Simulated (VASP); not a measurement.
Runs of VASP 6.6.1 on SrCu2As2. It takes space group I4/mmm (No. 139, tetragonal). The conventional cell has a = 4.186 Å, b = 4.186 Å, c = 10.822 Å, α = 90.00°, β = 90.00°, γ = 90.00°. Sr (site symmetry 4/mmm) is surrounded by 8 As at 3.28 Å and 8 Cu at 3.42 Å. Around As (site symmetry 4mm) lie 4 Cu at 2.46 Å and 1 As at 2.81 Å. Cu (site symmetry -4m2) is surrounded by 4 As at 2.46 Å. The cell is a database's computed one.

```csv
level,cell,target pressure,gap on the mesh (eV),pressure (GPa),relaxed volume (Å³/atom)
PBEsol,relaxed to 5 GPa,5 GPa,none,5.0,-
revPBE,relaxed,-,none,0.0,20.04
PBEsol,relaxed to 2 GPa,2 GPa,none,2.1,-
revPBE+D2,relaxed,-,none,0.0,(a)
PBEsol,relaxed,-,none,0.0,18.54
```

Alike in all rows: task relaxation of cell and atoms; potentials or basis VASP PAW PBE potentials, release 64 (Sr_sv, As, Cu); no spin polarisation; k mesh 7 × 7 × 7; cutoff (eV) 600; smearing fermi-dirac 0.05 eV.

**Question.** Estimate the missing entries.

**Answer.** (a) 19.10.

Caveats: the PAW data sets were made with another functional, which shifts forces and pressure a little; the cell is relaxed towards a set pressure, so the enthalpy falls and the energy may rise (some runs); atom-pairwise D2, TS and ULG terms overbind metals (some runs); pairwise dispersion overbinds metals, which lowers pressure and volume (some runs).

A k mesh can miss the band edges, and the runs leave out spin-orbit coupling on As, Sr.

A gap of «none» marks a metal or a gap under the smearing width.

Wall time of the runs with 5 atoms in the input: PBEsol cell relaxation (3 runs), 21 to 27 min each on one MPI rank of Intel Xeon Platinum 8488C (Sapphire Rapids); revPBE cell relaxation, 25 min on one MPI rank of Intel Xeon 6975P-C (Granite Rapids); revPBE+D2 cell relaxation, 32 min on one MPI rank of Intel Xeon 6975P-C (Granite Rapids). Launch command: `mpirun -np 1 vasp_std > vasp.out`. This isn't a like-for-like benchmark. The hosts were shared with other jobs.
